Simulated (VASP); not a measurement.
Here is a VASP 6.6.1 calculation.

INCAR

```
ALGO = Normal ; EDIFF = 1E-6
EDIFFG = -0.01 ; ENCUT = 600
GGA = PE ; IBRION = 2
ISIF = 3 ; ISMEAR = 0
IVDW = 12 ; LASPH = True
LCHARG = False ; LREAL = False
LWAVE = False ; NELM = 80
NSW = 90 ; PREC = Accurate
SIGMA = 0.03
```

Contents of KPOINTS:

```
k-points
0
Gamma
  8 8 8
```

File POSCAR:

```
Sr3SnO
1.0
    5.1200000000      0.0000000000      0.0000000000
    0.0000000000      5.1200000000      0.0000000000
    0.0000000000      0.0000000000      5.1200000000
Sr Sn O
3 1 1
Direct
    0.0000000000      0.5000000000      0.5000000000
    0.5000000000      0.0000000000      0.5000000000
    0.5000000000      0.5000000000      0.0000000000
    0.0000000000      0.0000000000      0.0000000000
    0.5000000000      0.5000000000      0.5000000000
```

Potentials or basis: VASP PAW PBE potentials, release 64 (Sr_sv, Sn_d, O).

Command:

```sh
$ cat potpaw_PBE.64/Sr_sv/POTCAR potpaw_PBE.64/Sn_d/POTCAR potpaw_PBE.64/O/POTCAR > POTCAR
$ mpirun -np 1 vasp_std > vasp.out
```

Problem. What does it give for the dispersion energy per atom?

Solution. -0.286 eV.

Problem. What does it give for the relaxed volume?

Solution. 26.79 Å³/atom.

Final structure:
```xyz
5
Lattice="5.1166 0.0000 0.0000 0.0000 5.1166 0.0000 0.0000 0.0000 5.1166" Properties=species:S:1:pos:R:3 pbc="T T T"
Sr    0.0000    2.5583    2.5583
Sr    2.5583    0.0000    2.5583
Sr    2.5583    2.5583    0.0000
Sn    0.0000    0.0000    0.0000
O     2.5583    2.5583    2.5583
```

Caveat: pairwise dispersion overbinds metals, which lowers pressure and volume.

The PBE+D3(BJ) cell relaxation behind this (5 atoms in its input) took 3.2 min of wall time on one MPI rank of Intel Xeon Platinum 8488C (Sapphire Rapids). The host was shared, so the time is rough.
